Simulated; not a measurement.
Runs of the program on SiO2. It takes space group I-42d (No. 122, tetragonal). The conventional cell has a = 4.955 Å, b = 4.955 Å, c = 7.311 Å, α = 90.00°, β = 90.00°, γ = 90.00°. Around Si (site symmetry -4) lie 4 O at 1.61 Å. O (site symmetry 2) is surrounded by 2 Si at 1.61 Å. The cell comes from a database or a generator and needn't be the stable form of this composition.

```tsv
task	level	cutoff (eV)	basis error allowed	gap on the mesh (eV)	pressure (GPa)	largest force (eV/Å)
band structure	r2SCAN	510	0.002 eV/atom	6.55	0.0	0.01
single point	PBEsol	554	0.001 eV/atom	5.90	2.1	0.14
band structure	PBEsol	510	0.002 eV/atom	5.90	2.1	0.14
band structure	LDA	511	0.002 eV/atom	(b)	-1.4	(a)
```

Alike in all rows: potentials or basis all-electron LAPW, scalar-relativistic; no spin polarisation; cell as given; k mesh 8 × 8 × 8; smearing fermi-dirac 0.05 eV.

Question: Fill in the values left out.

Answer: (a) 0.08; (b) 5.71.

A k mesh can miss the band edges.

Not every run made on this cell is shown here.

Run times: 4 timed runs behind this (inputs of 6 atoms) took 34 to 55 s of wall time each, on 4 threads of Intel Xeon 6975P-C (Granite Rapids) or Intel Xeon Platinum 8259CL (Skylake/Cascade Lake). The hosts were shared, so the times are rough. The program was a development build.
